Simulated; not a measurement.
Sensitivity of the gradients in SnO2 with an O vacancy to the input

Cell: a supercell of SnO2 (space group Pnnm) built from a computed structure from the Materials Project (it need not be an observed phase), with all atoms left at the host's positions.

```
Sn O
1.0
     4.78800    4.86658    0.00000
    -4.78800    4.86658    0.00000
     0.00000    0.00000    9.72269
Sn O
12 23
Direct
  0.50000 0.00000 0.16667
  0.50000 0.00000 0.50000
  0.50000 0.00000 0.83333
  0.00000 0.50000 0.16667
  0.00000 0.50000 0.50000
  0.00000 0.50000 0.83333
  0.00000 0.00000 0.00000
  0.00000 0.00000 0.33333
  0.00000 0.00000 0.66667
  0.50000 0.50000 0.00000
  0.50000 0.50000 0.33333
  0.50000 0.50000 0.66667
  0.30645 0.01459 0.33333
  0.30645 0.01459 0.66667
  0.80645 0.51459 0.00000
  0.80645 0.51459 0.33333
  0.80645 0.51459 0.66667
  0.48541 0.69355 0.16667
  0.48541 0.69355 0.50000
  0.48541 0.69355 0.83333
  0.98541 0.19355 0.16667
  0.98541 0.19355 0.50000
  0.98541 0.19355 0.83333
  0.51459 0.30645 0.16667
  0.51459 0.30645 0.50000
  0.51459 0.30645 0.83333
  0.01459 0.80645 0.16667
  0.01459 0.80645 0.50000
  0.01459 0.80645 0.83333
  0.69355 0.98541 0.00000
  0.69355 0.98541 0.33333
  0.69355 0.98541 0.66667
  0.19355 0.48541 0.00000
  0.19355 0.48541 0.33333
  0.19355 0.48541 0.66667
```

Atoms are numbered from 1 in the order listed; like atoms form one site, named after its first atom.

Reference run. All values are calculated (DFT, PBE, plane waves and PAW, scalar-relativistic, collinear spin, 420 eV cutoff, Γ-centred 3×3×2 k-points, Fermi–Dirac smearing 0.01 eV, cell charge +1), not measured. Start moments as typed (μB): 0.5 0 0.5 0 0 0 0.5 0 0 0 0 0 0 0 0 0 0 0 0 0 0 0 0 0 0 0 0 0 0 0 0 0 0 0 0 by atom.

Problem. The input is changed as follows: `total_charge`: 1 → 2. What happens to V_zz (10²¹ V/m²) and η?

Solution. 

```
site  atom  V_zz reference  η reference  V_zz changed  η changed
 Sn1     1           10.25         0.24         12.66       0.08
 Sn4     4           -6.07         0.28         -6.51       0.11
 Sn7     7           13.44         0.74         17.87       0.55
Sn10    10            4.78         0.80          4.97       0.54
Sn11    11            5.39         0.67          5.32       0.45
 O13    13          -12.15         0.13        -12.70       0.28
 O18    18          -11.85         0.39        -12.31       0.54
 O21    21          -10.66         0.27        -10.38       0.45
 O22    22          -11.39         0.10        -10.98       0.10
 O24    24          -11.52         0.40        -11.65       0.56
 O27    27          -10.93         0.28        -10.67       0.46
 O30    30          -12.86         0.28        -14.10       0.55
```

The largest change of V_zz is on Sn7, from 13.44 to 17.87. In per cent, |V_zz| changes by -1 to +33 on Sn, -4 to +10 on O (all sites that start above 2). Where |V_zz| stays above 0.1, η moves most on O30, from 0.28 to 0.55. The table leaves out 11 of the 23 sites, with |V_zz| up to 11.48; their tensors move by 0.69 at most along any direction. The statements above cover all sites. The changed cell holds a charge of +2 on a uniform background, so it isn't the same centre. At these positions the changed run has forces up to 3.2 eV/Å, so its atoms aren't at their own equilibrium. The absolute magnetisation of the cell goes from 0.1 to 0.0 μB. SCF iterations: 15 and 15.

On the reference run: The defect repeats with the cell of 35 atoms, so it feels its images: sites between two images don't show the values beside a lone defect, and zeros or small values of η there can come from the images' arrangement. O and Sn carry a gradient in the pure host already, so the values there aren't the defect's effect alone. A uniform background compensates the cell's charge. The defect cell has no gap above 0.1 eV on its mesh, so the values can hang on the smearing and the k-mesh. Without spin–orbit coupling (the program notes it for Sn) the gradients can shift by some per cent, and by up to a factor of two, as the program warns. The run lost most of its start moments on Sn; a state with other moments may lie lower. The neighbours have not yet relaxed around the defect (largest force 1.7 eV/Å), so a real crystal will differ.

Run times: of two timed runs behind this (inputs of 35 atoms), the shorter needed 2.1 min of wall time and the longer 2.2 min, on 4 threads of Arm Neoverse V1. Launch command: `dft run input.yaml --threads 4 --pin off --max-ram 8192MiB --backend cpu --events-out ev --progress --plain --runs-dir out`. The machines were shared, so the times are rough. The program was a development build.
